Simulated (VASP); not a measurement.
# TiH (P4_2/mmc) in VASP: settings compared

Aim: see how the results for TiH move with the level of theory and the settings. Levels: RPBE, r2SCAN0+D3(BJ), optPBE-vdW. Tasks: single point, relaxation of cell and atoms.

All numbers are computed with VASP 6.6.1; they aren't measurements. Logs are shortened: lines on timing, memory, paths and dates and some standing lists are left out, and cuts for length are marked.

## Step 1: Starting point

The structure is tetragonal, space group P4_2/mmc (No. 131). The conventional cell has a = 2.947 Å, b = 2.947 Å, c = 4.568 Å, α = 90.00°, β = 90.00°, γ = 90.00°. Around Ti (site symmetry mmm) lie 4 H at 1.86 Å. H (site symmetry -4m2) is surrounded by 4 Ti at 1.86 Å.

The cell comes from a database or a generator and needn't be the stable form of this composition.

## Step 2: Single point, RPBE

Input file INCAR:

```
  ALGO = Normal
  EDIFF = 1E-7
  ENCUT = 520
  GGA = RP
  ISIF = 2
  ISMEAR = 0
  LASPH = T
  LCHARG = F
  LREAL = F
  LWAVE = F
  NELM = 100
  PREC = Accurate
  SIGMA = 0.1
```

Input file KPOINTS:

```
k-points
0
Gamma
  9 9 6
```

Input file POSCAR:

```
TiH
2.9475
    0.999997575776      0.000000000000      0.000000000000
    0.000000000000      0.999997575776      0.000000000000
    0.000000000000      0.000000000000      1.549835616624
Ti H
2 2
Direct
    0.0000000000      0.5000000000      0.0000000000
    0.5000000000      0.0000000000      0.5000000000
    0.0000000000      0.0000000000      0.7500000000
    0.0000000000      0.0000000000      0.2500000000
```

Potentials or basis: VASP PAW PBE potentials, release 54 (Ti_sv, H).

Run with:

```sh
cat potpaw_PBE.54/Ti_sv/POTCAR potpaw_PBE.54/H/POTCAR > POTCAR
mpirun -np 1 vasp_std > vasp.out
```

OUTCAR:

```text
EDIFF = 1E-7
   ENCUT = 520
   GGA = RP
   ISIF = 2
   ISMEAR = 0
   LASPH = T
   LREAL = F
   NELM = 100
   PREC = Accurate

 ion  position               nearest neighbor table
   1  0.000  0.500  0.000-   3 1.86   4 1.86   3 1.86   4 1.86
   2  0.500  0.000  0.500-   3 1.86   4 1.86   3 1.86   4 1.86
   3  0.000  0.000  0.750-   1 1.86   2 1.86   1 1.86   2 1.86
   4  0.000  0.000  0.250-   1 1.86   2 1.86   1 1.86   2 1.86

  LATTYP: Found a simple tetragonal cell.
 ALAT       =     2.9474928546
 C/A-ratio  =     1.5498393738

  Lattice vectors:

 A1 = (   2.9474928546,   0.0000000000,   0.0000000000)
 A2 = (   0.0000000000,   2.9474928546,   0.0000000000)
 A3 = (   0.0000000000,   0.0000000000,   4.5681404800)

Analysis of symmetry for initial positions (statically):
=====================================================================
 Subroutine PRICEL returns:
 Original cell was already a primitive cell.

 Routine SETGRP: Setting up the symmetry group for a
 simple tetragonal supercell.

 Subroutine GETGRP returns: Found 16 space group operations
 (whereof  8 operations were pure point group operations)
 out of a pool of 16 trial point group operations.

The static configuration has the point symmetry D_2h.
 The point group associated with its full space group is D_4h.

Analysis of symmetry for dynamics (positions and initial velocities):
=====================================================================
 Subroutine PRICEL returns:
 Original cell was already a primitive cell.

 Routine SETGRP: Setting up the symmetry group for a
 simple tetragonal supercell.

 Subroutine GETGRP returns: Found 16 space group operations
 (whereof  8 operations were pure point group operations)
 out of a pool of 16 trial point group operations.

The dynamic configuration has the point symmetry D_2h.
 The point group associated with its full space group is D_4h.

 Subroutine INISYM returns: Found 16 space group operations
 (whereof  8 operations are pure point group operations),
 and found     1 'primitive' translations

----------------------------------------------------------------------------------------

                                     Primitive cell

  volume of cell :      39.6867

  direct lattice vectors                    reciprocal lattice vectors
     2.947492855  0.000000000  0.000000000     0.339271391  0.000000000  0.000000000
     0.000000000  2.947492855  0.000000000     0.000000000  0.339271391  0.000000000
     0.000000000  0.000000000  4.568140480     0.000000000  0.000000000  0.218907454

  length of vectors
     2.947492855  2.947492855  4.568140480     0.339271391  0.339271391  0.218907454

  position of ions in fractional coordinates (direct lattice)
     0.000000000  0.500000000  0.000000000
     0.500000000  0.000000000  0.500000000
     0.000000000  0.000000000  0.750000000
     0.000000000  0.000000000  0.250000000

  ion indices of the primitive-cell ions
   primitive index   ion index
                 1           1
                 2           2
                 3           3
                 4           4

----------------------------------------------------------------------------------------

 KPOINTS: k-points

Automatic generation of k-mesh.
 Grid dimensions read from file:
 generate k-points for:    9    9    6

 Generating k-lattice:

  Cartesian coordinates                     Fractional coordinates (reciprocal lattice)
     0.037696821  0.000000000  0.000000000     0.111111111  0.000000000  0.000000000
     0.000000000  0.037696821  0.000000000     0.000000000  0.111111111  0.000000000
     0.000000000  0.000000000  0.036484576     0.000000000  0.000000000  0.166666667

  Length of vectors
     0.037696821  0.037696821  0.036484576

  Shift w.r.t. Gamma in fractional coordinates (k-lattice)
     0.000000000  0.000000000  0.000000000

 Subroutine IBZKPT returns following result:
 ===========================================

 Found     60 irreducible k-points:

 Following reciprocal coordinates:
            Coordinates               Weight
  0.000000  0.000000  0.000000      1.000000
  0.111111  0.000000  0.000000      4.000000
  0.222222  0.000000  0.000000      4.000000
  0.333333  0.000000  0.000000      4.000000
  0.444444  0.000000  0.000000      4.000000
  0.111111  0.111111  0.000000      4.000000
[... 16 lines left out ...]
  0.333333  0.111111  0.166667     16.000000
  0.444444  0.111111  0.166667     16.000000
 [... further k-points ...]
   k-points           NKPTS =     60   k-points in BZ     NKDIM =     60   number of bands    NBANDS=     17
   number of dos      NEDOS =    301   number of ions     NIONS =      4
   total plane-waves  NPLWV =  20736
   dimension x,y,z NGX =    24 NGY =   24 NGZ =   36
   dimension x,y,z NGXF=    48 NGYF=   48 NGZF=   72
   ions per type =               2   2
   NGX,Y,Z   is equivalent  to a cutoff of  13.54, 13.54, 13.10 a.u.
   NGXF,Y,Z  is equivalent  to a cutoff of  27.07, 27.07, 26.20 a.u.
 SYSTEM =  unknown system
   PREC   = accura    normal or accurate (medium, high low for compatibility)
   ISTART =      0    job   : 0-new  1-cont  2-samecut
   ICHARG =      2    charge: 1-file 2-atom 10-const
   ISPIN  =      1    spin polarized calculation?
   LNONCOLLINEAR =      F non collinear calculations
   LSORBIT =      F    spin-orbit coupling
   LASPH  =      T    aspherical Exc in radial PAW
   ENCUT  =  520.0 eV  38.22 Ry    6.18 a.u.   5.48  5.48  8.49*2*pi/ulx,y,z
   NELM   =    100;   NELMIN=  2; NELMDL= -5     # of ELM steps
   EDIFF  = 0.1E-06   stopping-criterion for ELM
   LREAL  =      F    real-space projection
   EDIFFG = 0.1E-05   stopping-criterion for IOM
   NSW    =      0    number of steps for IOM
   IBRION =     -1    ionic relax: 0-MD 1-quasi-New 2-CG
   NFREE  =      0    steps in history (QN), initial steepest desc. (CG)
   ISIF   =      2    stress and relaxation
   ISYM   =      2    0-nonsym 1-usesym 2-fastsym
   POTIM  = 0.5000    time-step for ionic-motion
   TEBEG  =    0.0;   TEEND  =   0.0 temperature during run
   PSTRESS=    0.0 pullay stress
   NELECT =      26.0000    total number of electrons
   NUPDOWN=      -1.0000    fix difference up-down
   EMIN   =  10.00;   EMAX   =-10.00  energy-range for DOS
   EFERMI =   0.00;   METHOD = LEGACY
   ISMEAR =     0;   SIGMA  =   0.10  broadening in eV -4-tet -1-fermi 0-gaus
   EFERMI_NEDOS =   21; number of points for ismear=-14 and -15
   IALGO  =     38    algorithm
   IMIX   =      4    mixing-type and parameters
     AMIX     =   0.40;   BMIX     =  1.00
     AMIX_MAG =   1.60;   BMIX_MAG =  1.00
  volume/ion in A,a.u.               =       9.92        66.95
  Fermi-wavevector in a.u.,A,eV,Ry     =   1.421841  2.686889 27.505961  2.021631
  Thomas-Fermi vector in A             =   2.542608
   LORBIT       =      0    0 simple, 1 ext, 2 COOP (PROOUT), +10 PAW based schemes
   GGA     = RP    functional components
   LHFCALC =     F    Hartree Fock is set to
   AEXX    =    0.0000 exact exchange contribution
   IVDW    =     0    specifies the selected vdW correction
   LEPSILON=     F    determine dielectric tensor
   LRPA    =     F    only Hartree local field effects (RPA)
 non-spin polarized calculation
 Gauss-broadening in eV      SIGMA  =   0.10
  energy-cutoff  :      520.00
  volume of cell :       39.69
 maximum number of plane-waves:      1085
 NGX is ok and might be reduce to    24
   NGX = 11   NGY = 11   NGZ = 17

 number of electron      25.9999998 magnetization

 Free energy of the ion-electron system (eV)
  ---------------------------------------------------
  ext. energy  EPLUGINS =         0.00000000
  ---------------------------------------------------
  free energy    TOTEN  =       -23.04821484 eV

  energy without entropy =      -23.03443163  energy(sigma->0) =      -23.04132324

 E-fermi :   7.6795     XC(G=0): -11.3361

 val. band max:        7.6609474744   @ k =   0.3333   0.2222   0.5000
 cond. band min:       7.6833333540   @ k =   0.1111   0.0000   0.1667
 fundamental gap:      0.0223858796
 Fermi energy:         7.6795192050

 k-point     1 :       0.0000    0.0000    0.0000
  band No.  band energies     occupation
      1     -49.4221      2.00000
      2     -49.3407      2.00000
      3     -25.7892      2.00000
      4     -25.4735      2.00000
      5     -25.4735      2.00000
      6     -25.3543      2.00000
[... 9 lines left out ...]
     16       9.2702      0.00000
     17      10.0641      0.00000

 k-point     2 :       0.1111    0.0000    0.0000
  band No.  band energies     occupation
      1     -49.4155      2.00000
      2     -49.3390      2.00000
      3     -25.7713      2.00000
      4     -25.5123      2.00000
      5     -25.4675      2.00000
      6     -25.3704      2.00000
[... 9 lines left out ...]
     16       9.3259      0.00000
     17       9.9328      0.00000

 k-point     3 :       0.2222    0.0000    0.0000
  band No.  band energies     occupation
      1     -49.3980      2.00000
      2     -49.3354      2.00000
      3     -25.7214      2.00000
      4     -25.6107      2.00000
      5     -25.4712      2.00000
      6     -25.4518      2.00000
[... 9 lines left out ...]
     16       9.5752      0.00000
     17       9.6165      0.00000

 k-point     4 :       0.3333    0.0000    0.0000
  band No.  band energies     occupation
      1     -49.3752      2.00000
      2     -49.3341      2.00000
      3     -25.7226      2.00000
      4     -25.6495      2.00000
      5     -25.5825      2.00000
      6     -25.4323      2.00000
[... 9 lines left out ...]
     16       9.2800      0.00000
     17       9.5004      0.00000
[... 343 lines left out ...]
      1     -49.3880      2.00000
      2     -49.3371      2.00000
      3     -25.7090      2.00000
      4     -25.5962      2.00000
      5     -25.4968      2.00000
      6     -25.4780      2.00000
[... 9 lines left out ...]
     16       9.2946      0.00000
     17       9.6434      0.00000

 k-point    23 :       0.3333    0.1111    0.1667
  band No.  band energies     occupation
      1     -49.3673      2.00000
      2     -49.3338      2.00000
      3     -25.7534      2.00000
      4     -25.6339      2.00000
      5     -25.5687      2.00000
      6     -25.4634      2.00000
[... 9 lines left out ...]
     16       9.2524      0.00000
     17       9.5893      0.00000

 k-point    24 :       0.4444    0.1111    0.1667
  band No.  band energies     occupation
      1     -49.3488      2.00000
      2     -49.3365      2.00000
      3     -25.8196      2.00000
      4     -25.6811      2.00000
      5     -25.5311      2.00000
      6     -25.4678      2.00000
[... 9 lines left out ...]
     16       9.0856      0.00000
     17       9.8498      0.00000

 [... further k-points ...]

------------------------ aborting loop because EDIFF is reached ----------------------------------------

  FORCE on cell =-STRESS in cart. coord.  units (eV):
  Direction    XX          YY          ZZ          XY          YZ          ZX
  --------------------------------------------------------------------------------------
  -------------------------------------------------------------------------------------
  Total        0.9110280      0.9110280      1.1209106      0.0000000      0.0000000      0.0000000
  in kB       36.7787806     36.7787806     45.2518750      0.0000000      0.0000000      0.0000000
  external PRESSURE =      39.6031454 kB  Pullay stress =       0.0000000 kB

 VOLUME and BASIS-vectors are now :
 -----------------------------------------------------------------------------
  energy-cutoff  :      520.00
  volume of cell :       39.69
      direct lattice vectors                 reciprocal lattice vectors
     2.947492855  0.000000000  0.000000000     0.339271391  0.000000000  0.000000000
     0.000000000  2.947492855  0.000000000     0.000000000  0.339271391  0.000000000
     0.000000000  0.000000000  4.568140480     0.000000000  0.000000000  0.218907454

 POSITION                                       TOTAL-FORCE (eV/Angst)
 -----------------------------------------------------------------------------------
      0.00000      1.47375      0.00000         0.000000      0.000000      0.000000
      1.47375      0.00000      2.28407         0.000000      0.000000      0.000000
      0.00000      0.00000      3.42611         0.000000     -0.000000     -0.000000
      0.00000      0.00000      1.14204         0.000000      0.000000      0.000000
 -----------------------------------------------------------------------------------
    total drift:                                0.000000      0.000000     -0.000000

  FREE ENERGIE OF THE ION-ELECTRON SYSTEM (eV)
  ---------------------------------------------------
  free  energy   TOTEN  =       -23.0482148369 eV

  energy  without entropy=      -23.0344316334  energy(sigma->0) =      -23.04132324
```

It took 14 s on 1 thread of Intel Xeon 6975P-C (Granite Rapids), shared host; peak memory 0.17 GiB.

What came out:

```yaml
Free_energy: -23.0482 eV
Pressure: 4.0 GPa
Band_gap_on_the_k_mesh: none (metal or under the smearing width)
```

Levels at points of the mesh, in eV from the Fermi level:
```
           k point  band 10  band 11  band 12  band 13  band 14  band 15  band 16  band 17
(0.00, 0.00, 0.00)    -3.95    -2.67    -2.39     0.04     0.62     0.62     1.59     2.38
(0.00, 0.00, 0.50)    -7.35    -1.33    -1.33     0.07     0.07     1.41     1.41     1.80
```

Caveat: the PAW data sets were made with another functional, which shifts forces and pressure a little.

## Step 3: Single point, r2SCAN0+D3(BJ)

Input file run.py:

```python
from ase.calculators.vasp import Vasp
from ase.dft.bandgap import bandgap
from ase.io import read

atoms = read('TiH.cif', primitive_cell=True, subtrans_included=False)
calc = Vasp(
    directory='calc',
    pp='PBE',
    setups='recommended',
    prec='Accurate',
    encut=520,
    ediff=1e-07,
    ismear=-1,
    sigma=0.05,
    lreal=False,
    lasph=True,
    nelm=100,
    algo='Normal',
    isif=2,
    lwave=False,
    lcharg=False,
    metagga='R2SCAN',
    lhfcalc=True,
    aexx=0.25,
    lmixtau=True,
    precfock='Normal',
    hfrcut=-1,
    ivdw=12,
    vdw_s6=1.0,
    vdw_s8=1.1846,
    vdw_a1=0.4534,
    vdw_a2=5.8972,
    kpts=[5, 5, 3],
    gamma=True,
    nbands=21,
)
atoms.calc = calc

print('energy (eV):', atoms.get_potential_energy())
print('free energy (eV):', atoms.get_potential_energy(force_consistent=True))
print('forces (eV/A):')
print(atoms.get_forces())
print('stress (eV/A^3, Voigt):', atoms.get_stress())
print('Fermi level (eV):', calc.get_fermi_level())
gap, top, bottom = bandgap(calc)
print('band gap (eV):', gap, 'from (spin, k, band)', top, 'to', bottom)
```

Input file TiH.cif:

```cif
data_TiH
_cell_length_a 2.94749285
_cell_length_b 2.94749285
_cell_length_c 4.56814048
_cell_angle_alpha 90.00000000
_cell_angle_beta 90.00000000
_cell_angle_gamma 90.00000000
_space_group_name_H-M_alt 'P4_2/mmc'
_space_group_name_Hall '-P 4c 2'
_space_group_IT_number 131
loop_
_space_group_symop_operation_xyz
'x,y,z'
'-x,-y,-z'
'-y,x,z+1/2'
'y,-x,-z+1/2'
'-x,-y,z'
'x,y,-z'
'y,-x,z+1/2'
'-y,x,-z+1/2'
'x,-y,-z'
'-x,y,z'
'-y,-x,-z+1/2'
'y,x,z+1/2'
'-x,y,-z'
'x,-y,z'
'y,x,-z+1/2'
'-y,-x,z+1/2'
loop_
_atom_site_label
_atom_site_type_symbol
_atom_site_symmetry_multiplicity
_atom_site_Wyckoff_symbol
_atom_site_fract_x
_atom_site_fract_y
_atom_site_fract_z
_atom_site_occupancy
Ti1 Ti 2 c 0.0000000000 0.5000000000 0.0000000000 1
H1 H 2 e 0.0000000000 0.0000000000 0.7500000000 1
```

Potentials or basis: VASP PAW PBE potentials, release 64 (Ti_sv, H).

Run with:

```sh
python run.py
```

Wall time 20 min (1 thread of Intel Xeon 6975P-C (Granite Rapids), shared host); peak memory 0.18 GiB.

The run converged. Its results:

```yaml
Free_energy: -39.8189 eV
Pressure: -6.9 GPa
Band_gap_on_the_k_mesh: none (metal or under the smearing width)
Dispersion_energy_per_atom: -0.212 eV
```

Stress tensor (GPa, compression positive):
```
-5.89  0.00  0.00
 0.00 -5.89  0.00
 0.00  0.00 -8.89
```

Levels at points of the mesh, in eV from the Fermi level:
| k point | band 11 | band 12 | band 13 | band 14 | band 15 | band 16 |
| --- | --- | --- | --- | --- | --- | --- |
| (0.00, 0.00, 0.00) | -3.95 | -3.86 | 0.53 | 1.48 | 1.48 | 2.61 |

Caveat: the k mesh is coarse (spacing up to 0.46 Å⁻¹), so the values aren't converged, least of all with exact exchange; the PAW data sets were made with another functional, which shifts forces and pressure a little; pairwise dispersion overbinds metals, which lowers pressure and volume.

(Part 1 of 2 ends here.)
